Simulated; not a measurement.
## VO2 under changes of volume

One of the cells (10.281 Å³/atom); the others are scaled copies at fixed shape and fractional positions:

```
CELL_PARAMETERS angstrom
5.43648 0.00000 0.00000
0.00000 4.50496 0.00000
-2.03680 0.00000 5.03763
ATOMIC_POSITIONS crystal
V 0.24917 0.00422 0.24518
V 0.75083 0.50422 0.25482
V 0.75083 0.99578 0.75482
V 0.24917 0.49578 0.74518
O 0.40081 0.29863 0.10095
O 0.59919 0.79863 0.39905
O 0.59919 0.70137 0.89905
O 0.40081 0.20137 0.60095
O 0.10015 0.79831 0.90094
O 0.89985 0.29831 0.59906
O 0.89985 0.20169 0.09906
O 0.10015 0.70169 0.40094
```

The cell is a database's computed one.

| Quantity | Value |
| --- | --- |
| Program | unnamed code |
| Functional | PBEsol |
| Dispersion | D3(BJ) |
| Potentials or basis | built-in PAW |
| Cutoff | 420 eV (not typed: the program's choice for these potentials) |
| k mesh | 5 × 6 × 5 |
| Occupations | fermi-dirac, width 0.05 eV |
| Spin | collinear spin, ferromagnetic start |
| Starting moments | [2.0, 2.0, 2.0, 2.0, 0.0, 0.0, 0.0, 0.0, 0.0, 0.0, 0.0, 0.0] μB |

```tsv
volume (Å³/atom)	energy over the lowest point (meV/atom)	pressure (GPa)	largest force (eV/Å)
9.665	0.00	-5.5	0.418
9.870	10.42	-10.4	0.389
10.076	26.85	-14.9	0.361
10.281	?	?	?
10.487	75.25	-22.3	0.310
10.693	106.08	-25.4	0.337
10.898	140.60	-28.1	0.366
```

**Question.** What does the run at 10.281 Å³/atom give?

**Answer.** Energy over the lowest point 48.70 meV/atom; pressure -18.8 GPa; largest force 0.335 eV/Å.

Worked out: A Birch-Murnaghan fit of order 3 (a polynomial in V^(-2/3)) to the other rows has its minimum at 9.46 Å³/atom, just outside them, with B0 = V·E''(V) = 272 GPa and B' = 4.4 at fixed shape and positions, which overstates the stiffness. It gives 48.61 meV/atom at 10.281 Å³/atom, against the run's 48.70, and -dE/dV = -18.9 GPa, against -18.8.

Energies are extrapolated to zero smearing.

Caveats: pairwise dispersion overbinds metals, which lowers pressure and volume; the PAW data sets come from PBE, with cores solved anew for the run's functional, which leaves a small shift of forces and pressure.

Time and hardware: 7 timed runs behind this (PBEsol+D3(BJ) single point; inputs of 12 atoms) needed 43 to 60 s of wall time each (median 47 s), on 2 threads of Arm Neoverse V1. Launch command: `dft run input.yaml --threads 2 --pin off --max-ram 5120MiB --backend cpu --events-out ev --progress --plain --runs-dir out`. The hosts were shared, so the times are rough. The program was a development build.
